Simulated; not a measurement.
Polymorphs of P2W

Theory: DFT PBE, scalar-relativistic, plane waves, PAW. All cells share a 420 eV cutoff and Γ-centred k meshes spaced at most 0.3 Å⁻¹ (0.19 for metals, 2π included).

All energies are static (0 K, no zero-point motion). Larger cells and other orderings weren't all tried, so the list isn't exhaustive. For metals, differences of a few meV/atom aren't resolved. Spin–orbit coupling is left out. No run is spin-polarised.

```
#   started from      space group  atoms  V (Å³/atom)  ΔE (meV/atom)  gap on mesh (eV)
1  database cell  Cmc2_1 (No. 36)      6         14.9              0              0.00
2  database cell    C2/m (No. 12)      6         14.8             13              0.00
3      Fe2P type  P-62m (No. 189)      9         14.3            235              0.00
4  a random cell    Pmma (No. 51)      6         15.8            434              0.00
5  fluorite type  Fm-3m (No. 225)      3         16.8            699              0.00
6  a random cell    Cmmm (No. 65)      3         16.4            780              0.00
```

The lowest structure: Space group Cmc2_1 (No. 36), orthorhombic, a = 3.187 Å, b = 11.213 Å, c = 5.005 Å. P on Wyckoff site a (2 atoms of the primitive cell) has 1 P at 2.17 Å and 4 W at 2.49–2.51 Å; P on Wyckoff site a (2 atoms of the primitive cell) has 1 P at 2.17 Å and 3 W at 2.51 Å; W has 7 P at 2.49–2.51 Å. Its energy against the elements is -0.41 eV/atom. The zero of energy is the lowest elemental structures computed at the same level; no fitted shifts are applied.

```
P W
1.0
     1.59337   -5.60655    0.00000
     1.59337    5.60655    0.00000
     0.00000    0.00000    5.00515
P W
4 2
Cartesian
  1.5934 -0.7806 1.9160
  1.5934 0.7806 4.4186
  1.5934 -2.2627 3.5037
  1.5934 2.2627 1.0011
  1.5934 -4.5607 2.5034
  1.5934 4.5607 0.0008
```

The second: Space group C2/m (No. 12), monoclinic, a = 8.527 Å, b = 3.189 Å, c = 7.508 Å, β = 119.2°. P on Wyckoff site i (2 atoms of the primitive cell) has 1 P at 2.20 Å, 3 W at 2.48–2.49 Å and 2 P at 2.65 Å; P on Wyckoff site i (2 atoms of the primitive cell) has 5 W at 2.51–2.64 Å and 3 P at 2.75–2.78 Å; W is coordinated by 8 P at 2.48–2.64 Å, 1 W at 2.95 Å and 2 W at 3.19 Å.

Run times: 11 of the runs behind this took 3.5 s to 6.6 min of wall time each (median 2.5 min), on one thread of various Arm Neoverse and Intel Xeon processors (where recorded). Some hosts were shared, so the times are rough. The program was a development build.
